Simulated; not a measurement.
# BaCu2GeS4: gradients before and after relaxing the atoms

Start: a structure deposited in the COD, taken as it stands.

```
Ba Cu Ge S
1.0
     6.21500    0.00000    0.00000
    -3.10750    5.38235    0.00000
     0.00000    0.00000   15.53400
Ba Cu Ge S
3 6 3 12
Direct
  0.89710 0.66670 0.25000
  0.33330 0.23040 0.58333
  0.76960 0.10290 0.91667
  0.25870 0.25580 0.33940
  0.74420 0.00290 0.67273
  0.99710 0.74130 0.00607
  0.66670 0.07500 0.15970
  0.92500 0.59170 0.49303
  0.40830 0.33330 0.82637
  0.33330 0.38070 0.08240
  0.61930 0.95260 0.41573
  0.04740 0.66670 0.74907
  0.00350 0.42920 0.08840
  0.57080 0.57430 0.42173
  0.42570 0.99650 0.75507
  0.66390 0.75980 0.08160
  0.24020 0.90410 0.41493
  0.09590 0.33610 0.74827
  0.37030 0.18700 0.19830
  0.81300 0.18330 0.53163
  0.81670 0.62970 0.86497
  0.85320 0.14860 0.30590
  0.85140 0.70460 0.63923
  0.29540 0.14680 0.97257
```

Sites (sets of like atoms) are named by element and the number of their first atom in this list.

All values are calculated (DFT, PBE, plane waves and PAW, scalar-relativistic, 420 eV cutoff, Γ-centred 5×5×2 k-points, Fermi–Dirac smearing 0.02 eV), not measured.

The largest force at the start is 1.0 eV/Å. Relaxing the ions at fixed cell moves them by 0.115 Å at most (atom 8, Cu) and 0.070 Å rms. End positions:

```
CELL_PARAMETERS angstrom
6.21500 0.00000 0.00000
-3.10750 5.38235 0.00000
0.00000 0.00000 15.53400
ATOMIC_POSITIONS crystal
Ba 0.89818 0.66663 0.25073
Ba 0.33337 0.23156 0.58406
Ba 0.76844 0.10182 0.91739
Cu 0.26327 0.24346 0.33979
Cu 0.75654 0.01980 0.67313
Cu 0.98020 0.73673 0.00646
Cu 0.68642 0.08986 0.16161
Cu 0.91014 0.59656 0.49494
Cu 0.40344 0.31358 0.82828
Ge 0.33333 0.37787 0.08404
Ge 0.62213 0.95546 0.41738
Ge 0.04454 0.66667 0.75071
S 0.99918 0.43092 0.08605
S 0.56908 0.56826 0.41939
S 0.43174 0.00082 0.75272
S 0.66751 0.76506 0.08206
S 0.23494 0.90245 0.41539
S 0.09755 0.33249 0.74872
S 0.37728 0.17931 0.19874
S 0.82069 0.19797 0.53207
S 0.80203 0.62272 0.86541
S 0.86462 0.15393 0.30268
S 0.84607 0.71069 0.63601
S 0.28931 0.13538 0.96934
```

```json
{"site": "Ba", "atom": "1", "moved (Å)": "0.013", "first shell before": "8 S at 3.15–3.26 Å", "first shell after": "8 S at 3.16–3.24 Å", "V_zz before (10²¹ V/m²)": "6.96", "η before": "0.40"}
{"site": "Cu4", "atom": "4", "moved (Å)": "0.094", "first shell before": "4 S at 2.32–2.43 Å", "first shell after": "4 S at 2.32–2.40 Å", "V_zz before (10²¹ V/m²)": "-2.18", "η before": "0.99"}
{"site": "Cu7", "atom": "7", "moved (Å)": "0.115", "first shell before": "4 S at 2.30–2.49 Å", "first shell after": "4 S at 2.32–2.40 Å", "V_zz before (10²¹ V/m²)": "-2.40", "η before": "0.44"}
{"site": "Ge", "atom": "10", "moved (Å)": "0.031", "first shell before": "4 S at 2.18–2.24 Å", "first shell after": "4 S at 2.26 Å", "V_zz before (10²¹ V/m²)": "-2.44", "η before": "0.40"}
{"site": "S13", "atom": "13", "moved (Å)": "0.050", "first shell before": "1 Ge at 2.22 Å, 2 Cu at 2.34–2.42 Å", "first shell after": "1 Ge at 2.26 Å, 2 Cu at 2.32–2.35 Å", "V_zz before (10²¹ V/m²)": "12.20", "η before": "0.88"}
{"site": "S16", "atom": "16", "moved (Å)": "0.030", "first shell before": "1 Ge at 2.22 Å, 2 Cu at 2.30–2.43 Å", "first shell after": "1 Ge at 2.26 Å, 2 Cu at 2.32–2.35 Å", "V_zz before (10²¹ V/m²)": "12.39", "η before": "0.85"}
{"site": "S19", "atom": "19", "moved (Å)": "0.079", "first shell before": "1 Ge at 2.24 Å, 2 Cu at 2.35–2.40 Å", "first shell after": "1 Ge at 2.26 Å, 2 Cu at 2.32–2.40 Å", "V_zz before (10²¹ V/m²)": "12.32", "η before": "0.84"}
{"site": "S22", "atom": "22", "moved (Å)": "0.079", "first shell before": "1 Ge at 2.18 Å, 2 Cu at 2.32–2.49 Å", "first shell after": "1 Ge at 2.26 Å, 2 Cu at 2.32–2.40 Å", "V_zz before (10²¹ V/m²)": "12.64", "η before": "0.74"}
```

Q: What are V_zz and η after the relaxation?

A: 

```csv
site,atom,V_zz after,η after,change of V_zz
Ba,1,7.30,0.38,+0.34
Cu4,4,-1.64,0.41,+0.54
Cu7,7,-1.64,0.40,+0.76
Ge,10,1.64,0.65,–
S13,13,12.92,0.84,+0.72
S16,16,12.92,0.84,+0.53
S19,19,13.36,0.74,+1.04
S22,22,13.37,0.74,+0.73
```

The largest change of V_zz along a kept axis is on S19, from 12.32 to 13.36. The whole tensor moves most on Ge, by 1.81 along its most changed direction. In per cent, |V_zz| changes by +5 on Ba, -32 to -25 on Cu, +4 to +8 on S (all sites that start above 0.5, bar those whose gradient vanishes or changes sign or whose main axis turns by over 40°). Where |V_zz| stays above 0.1 and the axes keep their order, η moves most on Cu4, from 0.99 to 0.41. On Ge the largest principal value lies along another axis in the second run, so the two V_zz can't be compared directly.

Before: Without spin–orbit coupling (the program notes it for Ba) the gradients can shift by some per cent, and by up to a factor of two, as the program warns.
After: Without spin–orbit coupling (the program notes it for Ba) the gradients can shift by some per cent, and by up to a factor of two, as the program warns.

Time and hardware: of two timed runs behind this (inputs of 24 atoms), the shorter took 2.4 min of wall time and the longer 6.4 min, on one thread of Intel Xeon Platinum 8259CL (Skylake/Cascade Lake). Launch command: `dft run input.yaml --threads 1 --pin off --max-ram 3072MiB --backend cpu --events-out ev --progress --plain --runs-dir out`. The hosts were shared, so the times are rough. The program was a development build.
